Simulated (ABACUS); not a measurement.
TiGa:

```
Ga Ti
1.0
     2.79596    0.00000    0.00000
     0.00000    2.79596    0.00000
     0.00000    0.00000    3.95289
Ga Ti
1 1
Direct
  0.00000 0.00000 0.00000
  0.50000 0.50000 0.50000
```

The cell comes from a database or a generator and needn't be the stable form of this composition.

- Program: ABACUS 3.10.1
- Task: single point
- Functional: PBE
- Potentials or basis: PseudoDojo NC SR 0.4.1 PBE standard
- Cutoff: 1361 eV
- Density cutoff: 5442 eV
- Basis: DZP LCAO (the cutoffs set its grid)
- k mesh: 9 × 9 × 7
- Occupations: fermi-dirac, width 0.05 eV
- Spin: no spin polarisation

On this cell: pressure 3.4 GPa; largest force under 0.003 eV/Å; band gap on the k mesh none (metal or under the smearing width).

The same run follows on a disturbed copy (atoms moved at random, drawn with an rms of 0.05 Å):

```
Ga Ti
1.0
     2.79596    0.00000    0.00000
     0.00000    2.79596    0.00000
     0.00000    0.00000    3.95289
Ga Ti
1 1
Cartesian
  -0.0161 0.0181 -0.0071
  1.3989 1.4434 1.9938
```

Problem. What changes?

Solution. The energy (extrapolated to zero smearing) moves by +2.2 meV/atom; pressure 3.5 GPa; largest force 0.230 eV/Å; band gap on the k mesh none (metal or under the smearing width).

Forces in eV/Å, atoms in the order of the input:
```
Ga   0.070  0.112  0.188
Ti  -0.070 -0.112 -0.188
```

Stress tensor (GPa, compression positive):
```
3.30 0.01 0.03
0.01 3.28 0.06
0.03 0.06 3.95
```

Caveats: the atomic orbitals were generated for these runs and aren't a published set; the basis of atomic orbitals isn't converged, which shifts pressures, moduli and gaps.

Of two timed runs behind this (PBE single point; inputs of 2 atoms), the shorter took 6.6 s of wall time and the longer 10 s, on 4 MPI ranks of AMD EPYC 7B13 (Zen 3). Launch command: `OMP_NUM_THREADS=1 mpirun -np 4 abacus > log`. The hosts were shared, so the times are rough.
